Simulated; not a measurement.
# Mo2N: equation of state with LDA

Mo2N:

```
Mo N
1.0
     1.44078    0.83184    5.00210
    -1.44078    0.83184    5.00210
     0.00000   -1.66367    5.00210
Mo N
2 1
Direct
  0.75711 0.75711 0.75711
  0.24289 0.24289 0.24289
  0.00000 0.00000 0.00000
```

The cell comes from a database or a generator and needn't be the stable form of this composition.

```json
{
  "Program": "unnamed code",
  "Task": "equation of state",
  "Functional": "LDA",
  "Potentials or basis": "built-in PAW",
  "Cutoff": "420 eV",
  "Density cutoff": "1680 eV",
  "k mesh": "11 × 11 × 11",
  "Occupations": "fermi-dirac, width 0.05 eV",
  "Spin": "no spin polarisation"
}
```

```yaml
Equilibrium_volume: 11.54 Å³/atom
Bulk_modulus_at_fixed_shape_and_positions: 355 GPa
Pressure_derivative_of_the_bulk_modulus: 4.4
```

Energy against volume, from the lowest point:
```
volume (Å³/atom)  energy (meV/atom)
          11.271               7.25
          11.510               0.00
          11.750               3.95
          11.990              17.92
          12.230              40.82
          12.470              71.74
          12.709             109.78
```

All runs of the series together: 79 s on 2 threads of Intel(R) Xeon(R) Processor @ 2.50GHz (Skylake/Cascade Lake), on a shared host.

Caveat: the cell was scaled at fixed shape and fractional positions, which overstates the stiffness of a crystal with free parameters, most of all of layers and chains.
